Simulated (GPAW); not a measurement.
Crystal: NiO.

```xyz
2
Lattice="0.0000 2.0859 2.0859 2.0859 0.0000 2.0859 2.0859 2.0859 0.0000" Properties=species:S:1:pos:R:3 pbc="T T T"
Ni    0.0000    0.0000    0.0000
O     2.0859    2.0859    2.0859
```

- Program: GPAW 26.7.0
- Task: relaxation of cell and atoms
- Functional: PBEsol
- Dispersion: D3(BJ)
- Potentials or basis: PAW data sets generated in the run's folder for this functional
- Cutoff: 800 eV
- Basis: pw
- k mesh: 9 × 9 × 9
- Occupations: fermi-dirac, width 0.05 eV
- Spin: collinear spin, ferromagnetic start
- Starting moments: [1.0, 0.0] μB

At the start: pressure -7.1 GPa; volume 9.08 Å³/atom.

Problem. Where does the relaxation end?

Solution. Over 4 steps the energy falls by 7.1 meV/atom and the volume is 8.78 Å³/atom (-3.2 %); space group Fm-3m (No. 225, to 0.05 Å); moment 1.06 μB per cell.

Step by step:
| step | energy change (eV) | largest force (eV/Å) | pressure (GPa) | volume (Å³) |
| --- | --- | --- | --- | --- |
| 1 | 0.0000 | 0.0000 | -7.09 | 18.15 |
| 2 | -0.0065 | 0.0000 | -5.48 | 18.00 |
| 3 | -0.0139 | 0.0000 | 1.00 | 17.50 |
| 4 | -0.0141 | 0.0000 | -0.01 | 17.57 |

Final structure:
```xyz
2
Lattice="0.0000 2.0634 2.0634 2.0634 0.0000 2.0634 2.0634 2.0634 0.0000" Properties=species:S:1:pos:R:3 pbc="T T T"
Ni    0.0000    0.0000    0.0000
O     2.0634    2.0634    2.0634
```

Caveat: each step starts from the last one's moments, so a moment once lost doesn't come back; the stock nickel data set gives pressures a few GPa off other programs; the real-space grid changes only in steps as the cell moves; a cell with one magnetic atom can't hold antiferromagnetic order, which such compounds often take; pairwise dispersion overbinds metals, which lowers pressure and volume.

Cost: the PBEsol+D3(BJ) cell relaxation behind this (2 atoms in its input) took 1.8 min of wall time on one thread of Arm Neoverse V2. The host was shared with other jobs, which can slow a run.
